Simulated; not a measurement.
A plane-wave DFT run (scalar-relativistic PAW potentials unless the input names others): input and command.

```yaml
crystal:
  lattice:
    - [6.8218119282, 0.0, 0.0]
    - [0.0, 3.7596398354, 0.0]
    - [0.0, 0.0, 5.2017439112]
  atoms:
    - { symbol: Hf, position: [0.1755908222, 0.25, 0.1264896848] }
    - { symbol: Hf, position: [0.3244091778, 0.75, 0.6264896848] }
    - { symbol: Hf, position: [0.6755908222, 0.25, 0.3735103152] }
    - { symbol: Hf, position: [0.8244091778, 0.75, 0.8735103152] }
    - { symbol: Si, position: [0.0430603597, 0.25, 0.6402012503] }
    - { symbol: Si, position: [0.4569396403, 0.75, 0.1402012503] }
    - { symbol: Si, position: [0.5430603597, 0.25, 0.8597987497] }
    - { symbol: Si, position: [0.9569396403, 0.75, 0.3597987497] }
basis:
  ecutwfc: 420
kpoints:
  mp_grid: { grid: [6, 10, 8] }
hamiltonian:
  xc: pbesol
scf:
  occupations: { method: fixed }
  max_iter: 80
output:
  forces: true
  eigenvalues: true
  stress: true
```

```bash
dft run input.yaml --threads 2 --pin off --max-ram 5120MiB --backend cpu --events-out ev --progress --plain --runs-dir out
```

Abridged log:
```
Pseudopotentials: kind: paw
Pseudopotential: Hf, paw, valence charge 26, recommended cutoff 420 eV (normal)
Pseudopotential: Si, paw, valence charge 4, recommended cutoff 420 eV (normal)
Functional definition: PBEsol
Crystal: 8 atoms, lattice volume = 133.412 Å³
Basis set: ecut = 420 eV, 2631 PW (Γ), exchange–correlation on 96×54×72 points (8 copies of the dense FFT grid, shifted against one another)
Bands: 72, of which v1, the nominal top of the filled ones, is band 60 counted from 1 (59 counted from 0)
Symmetry: 8 space group operations
Space group: Pnma (ITA 62), of the structure as read, at distance tolerance 5.1e-5 Å
k-points: 120 of 480
Initial density: superposition of atomic densities (neutral atoms: chi_scale 0, normalization atom), corrected by the library's trained network
Initial wavefunctions: pseudopotential atomic-orbital guess
Functional: x = pbesol(κ = 0.804, μ = 0.12345679), c = pbesol(β = 0.046)
SCF iter   1: F=—  HF=-64885.266062 eV  |F-HF|=—  |Δ(HF+E_count)|=         —  Δρ=4.35e-3  dr2=5.03e-2  ethr=1.77e-3  ⟨swp⟩=4.3  Hψ=26158  notcnv=0  defer=1130
SCF iter   2: F=—  HF=-64885.255736 eV  |F-HF|=—  |Δ(HF+E_count)|=   1.03e-2  Δρ=2.18e-3  dr2=9.38e-3  ethr=4.19e-5  ⟨swp⟩=2.1  Hψ=12098  notcnv=0  defer=1192
SCF iter   3: F=—  HF=-64885.253628 eV  |F-HF|=—  |Δ(HF+E_count)|=   2.11e-3  Δρ=4.04e-4  dr2=1.32e-4  ethr=7.82e-6  ⟨swp⟩=2.3  Hψ=10475  notcnv=0  defer=1192
SCF iter   4: F=—  HF=-64885.253633 eV  |F-HF|=—  |Δ(HF+E_count)|=   4.10e-6  Δρ=6.65e-5  dr2=7.08e-6  ethr=1.10e-7  ⟨swp⟩=2.3  Hψ=13575  notcnv=0  defer=1167
SCF iter   5: F=—  HF=-64885.253583 eV  |F-HF|=—  |Δ(HF+E_count)|=   4.96e-5  Δρ=3.46e-5  dr2=1.10e-6  ethr=5.90e-9  ⟨swp⟩=2.0  Hψ=15082  notcnv=0  defer=796
SCF iter   6: F=—  HF=-64885.253582 eV  |F-HF|=—  |Δ(HF+E_count)|=   1.35e-6  Δρ=1.31e-5  dr2=1.79e-7  ethr=9.18e-10  ⟨swp⟩=2.0  Hψ=14603  notcnv=0  defer=795
SCF iter   7: F=-64885.253582 eV  HF=-64885.253582 eV  |F-HF|=1.67e-9  |Δ(HF+E_count)|=   7.48e-8  Δρ=3.34e-6  dr2=1.17e-8  ethr=8.33e-11  ⟨swp⟩=10.7  Hψ=41938  notcnv=0
SCF 1 converged in 7 iterations: F = -64885.253582 eV  dr2 = 1.17e-8
SCF converged after 7 iterations
Free energy (F): -64885.253582 eV
Harris-Foulkes:  -64885.253582 eV  (|F-HF|=1.67e-9)
Internal energy: -64885.253582 eV  (E = F + TS)
E sigma→0 (E₀):  -64885.253582 eV
Fermi energy:    18.121951 eV
--- Forces (eV/Å), atoms counted from 1 ---
  atom   1  Hf    -0.01589296     0.00000000    -0.01869702
  atom   2  Hf     0.01589296     0.00000000    -0.01869702
  atom   3  Hf    -0.01589296     0.00000000     0.01869702
  atom   4  Hf     0.01589296     0.00000000     0.01869702
  atom   5  Si     0.01148826     0.00000000     0.01771323
  atom   6  Si    -0.01148826     0.00000000     0.01771323
  atom   7  Si     0.01148826     0.00000000    -0.01771323
  atom   8  Si    -0.01148826     0.00000000    -0.01771323
--- Stress (GPa, compression-positive) ---
        0.192674       0.000000       0.000000
        0.000000      -0.138688       0.000000
        0.000000       0.000000       0.056982
  P = ⅓ Tr σ = 0.0370 GPa (0.370 kbar)
```

Question: What should be changed?

Answer: The fault is fixed occupations on a metal: they fill the same number of bands at every k-point, while the true filling differs from point to point (scf.occupations: {"method": "gaussian", "width": 0.15} → {"method": "fixed"}, the first being the value of the sound run). Setting it back cures it. The run converged all the same, with an energy at zero smearing 2.20 meV/atom above the reference's, pressure 0.04 GPa, largest force 0.025 eV/Å, no gap on the mesh, so convergence alone doesn't show that an input is right. A reference run from the same start on usual settings converged with pressure 0.00 GPa, largest force 0.003 eV/Å, no gap on the mesh.

The run took 71 s on 2 threads of Intel(R) Xeon(R) Processor @ 2.50GHz (Skylake/Cascade Lake), on a shared host, peak memory 0.98 GiB.